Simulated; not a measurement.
## Zn: equation of state with LDA

Crystal: Zn.

```
Zn
1.0
     2.26817   -1.30849    0.00000
     2.26817    1.30849    0.00000
    -1.59172    0.00000    7.30041
Zn
3
Direct
  0.77802 0.77802 0.33450
  0.22198 0.22198 0.66550
  0.00000 0.00000 0.00000
```

This isn't the form of Zn at room conditions, which is hcp.

```
Program             : unnamed code
Task                : equation of state
Functional          : LDA
Potentials or basis : built-in PAW
Cutoff              : 420 eV
Density cutoff      : 1680 eV
k mesh              : 12 × 12 × 4
Occupations         : fermi-dirac, width 0.05 eV
Spin                : no spin polarisation
```

```json
{"Equilibrium volume": "13.62 Å³/atom (rough: see the caveat)", "Bulk modulus at fixed shape and positions": "103 GPa (rough)"}
```

Energy against volume, from the lowest point:
```tsv
volume (Å³/atom)	energy (meV/atom)
13.578	0.00
13.867	1.36
14.156	6.22
14.444	14.15
14.733	24.73
15.022	37.62
15.311	52.53
```

All runs of the series together: 47 s on 2 threads of Arm Neoverse V1, with other jobs on the host.

Caveat: the minimum lies near or beyond the end of the volumes run; the cell was scaled at fixed shape and fractional positions, which overstates the stiffness of a crystal with free parameters, most of all of layers and chains.
